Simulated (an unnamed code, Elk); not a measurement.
## unnamed-code LAPW against Elk on NbN

```yaml
crystal:
  lattice:
    - [0.00000, 2.19450, 2.19450]
    - [2.19450, 0.00000, 2.19450]
    - [2.19450, 2.19450, 0.00000]
  atoms:
    - { symbol: Nb, position: [0.50000, 0.50000, 0.50000] }
    - { symbol: N, position: [0.00000, 0.00000, 0.00000] }
```

Atoms are numbered in the order listed.

The cell comes from COD entry 1538667, which wasn't checked; take it as a given geometry.

All numbers are computed: DFT, PBE, all-electron LAPW, scalar-relativistic (unnamed code); DFT, PBE, all-electron APW+lo, Dirac cores, scalar-relativistic bands (Elk 11.2.3 with local patches).

For LAPW: a Γ-centred 13×13×13 k mesh, Fermi–Dirac smearing of 0.08 eV, basis error target 0.25 meV/atom, no spin polarisation. Elk uses a Γ-centred 13×13×13 k mesh, Fermi–Dirac smearing of 0.0544 eV, R·Kmax = 8 on the mean sphere radius, lmax = 10.

Levels are in eV from the Fermi level of each run, named by the unnamed code's filling and matched by band index.

Give the gap or its absence and band levels at some symmetry points as each program finds them.

Gap: none: bands cross the Fermi level, a metal.
```csv
quantity,unnamed code,Elk,difference
"third level below zero at L (0.500, 0.500, 0.500)",-9.172,-9.201,-0.029
"highest filled level at L (0.500, 0.500, 0.500)",-7.102,-7.128,-0.026
"lowest empty level at L (0.500, 0.500, 0.500)",1.483,1.459,-0.024
"third empty level at L (0.500, 0.500, 0.500)",1.990,1.969,-0.021
"third level below zero at U (0.625, 0.250, 0.625)",-5.997,-6.024,-0.027
"highest filled level at U (0.625, 0.250, 0.625)",-1.926,-1.938,-0.012
"lowest empty level at U (0.625, 0.250, 0.625)",2.000,1.981,-0.019
"third empty level at U (0.625, 0.250, 0.625)",4.103,4.095,-0.008
"third level below zero at Γ (0.000, 0.000, 0.000)",-2.028,-2.051,-0.023
"highest filled level at Γ (0.000, 0.000, 0.000)",-0.151,-0.157,-0.006
"lowest empty level at Γ (0.000, 0.000, 0.000)",3.255,3.240,-0.015
```

How closely do the listed levels (all under 8 eV) agree, and where least?

On average within 19 meV; the largest difference is 29 meV, for the third level below zero at L (0.500, 0.500, 0.500). Mesh, smearing or basis can differ between the runs, so the differences give a measure of numerical error and don't rank the programs.

Wall times with 2 atoms in the input: unnamed code, 34 s on one thread of Arm Neoverse V1. Some hosts were shared with other jobs. The unnamed code was a development build.
